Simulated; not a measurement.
# Ga₃Pt₂: relaxation step by step

The cell of Ga₃Pt₂ is invented: random cell by space group and Wyckoff sites (P4mm, No. 99). Lengths were set from tabulated atomic sizes, so they are only a guess.

```
CELL_PARAMETERS angstrom
4.13779 0.00000 0.00000
0.00000 4.13779 0.00000
0.00000 0.00000 5.37305
ATOMIC_POSITIONS crystal
Ga 0.00000 0.50000 0.95698
Ga 0.50000 0.00000 0.95698
Ga 0.50000 0.50000 0.57904
Pt 0.00000 0.00000 0.82839
Pt 0.50000 0.50000 0.98720
```

The calculation used an electronic-structure code, DFT PBE, scalar-relativistic, plane waves, PAW. Cutoff 420 eV, Gaussian smearing, Γ-centred meshes. Cell and atoms relax first on a coarse mesh and then on a finer one. In between, the cell is made exact in the group found at 0.06 Å. In metals the finer mesh still leaves noise of several meV/atom or more. The steps can't lower the symmetry of their start. No spin polarisation.

Steps on the 4×4×4 mesh (5 atoms, 21 steps). The free energy counts from the last step; some steps are skipped; the plane-wave basis is renewed at times, which shifts energy and pressure.

```tsv
step	ΔF (meV/atom)	V (Å³/atom)	P (GPa)	largest force component (eV/Å)
1	2059.4	18.40	78.54	7.650
3	360.7	21.42	13.29	2.675
5	160.4	21.82	0.78	0.761
8	122.8	21.34	-5.82	1.059
10	73.5	21.05	-1.79	0.276
12	42.4	20.27	0.07	0.141
14	19.6	19.89	-0.46	0.135
17	7.9	19.79	0.91	0.012
19	0.3	20.14	-0.30	0.048
21	0.0	20.04	-0.05	0.015
```

The relaxed structure, after a last relaxation on the converged mesh:

```
Ga Pt
1.0
     3.93347    0.00000    0.00000
     0.00000    3.93347    0.00000
     0.00000    0.00000    6.47104
Ga Pt
3 2
Direct
  0.00000 0.50000 0.94227
  0.50000 0.00000 0.94227
  0.50000 0.50000 0.56026
  0.00000 0.00000 0.68588
  0.50000 0.50000 0.17790
```

The symmetry stays P4mm (No. 99). The volume per atom grows by 8.8 %, from 18.4 to 20.0 Å³. The shortest distance goes from 2.08 Å (Ga–Pt) to 2.47 Å (Ga–Pt). The ratio c/a of the conventional cell changes by a factor of 1.27. The energy falls by about 2.0 eV/atom (the start's value is from the coarse mesh). The end is written in a standard setting, so origin, axes and order of atoms can differ from the start's. Around Ga on a site of symmetry 2mm lie 4 Pt at 2.49–2.57 Å, 4 Ga at 2.78 Å and 2 Ga at 3.16 Å; Ga on a site of symmetry 4mm is surrounded by 1 Pt at 2.47 Å, 4 Pt at 2.90 Å and 4 Ga at 3.16 Å; Pt on its first site is surrounded by 4 Ga at 2.57 Å and 4 Ga at 2.90 Å; 1 more site not described.

For Ga₃Pt₂, the volume per atom is 20.02 Å³, the density is 9.94 g/cm³ and the energy over the elements is −0.25 eV/atom. The gap on the 10×10×6 mesh of the 5-atom cell is 0 eV (a metal).

Energies over the elements count from the elements' standard structures at the same level, with no fitted energy shifts.

The last run used Gaussian smearing of 0.10 eV. Spin–orbit coupling, which can matter for Pt, is left out. Symmetry constrained the relaxation, so the result can be a saddle point. In all, the 3 runs took 8.3 min on 1 thread of Intel(R) Xeon(R) Platinum 8259CL CPU @ 2.50GHz (Skylake/Cascade Lake), on a shared host. Another cell of Ga3Pt2 relaxed alike, in P-3m1 (a cell as deposited in COD), lies 0.34 eV/atom lower, so this cell isn't the stable form at this level.
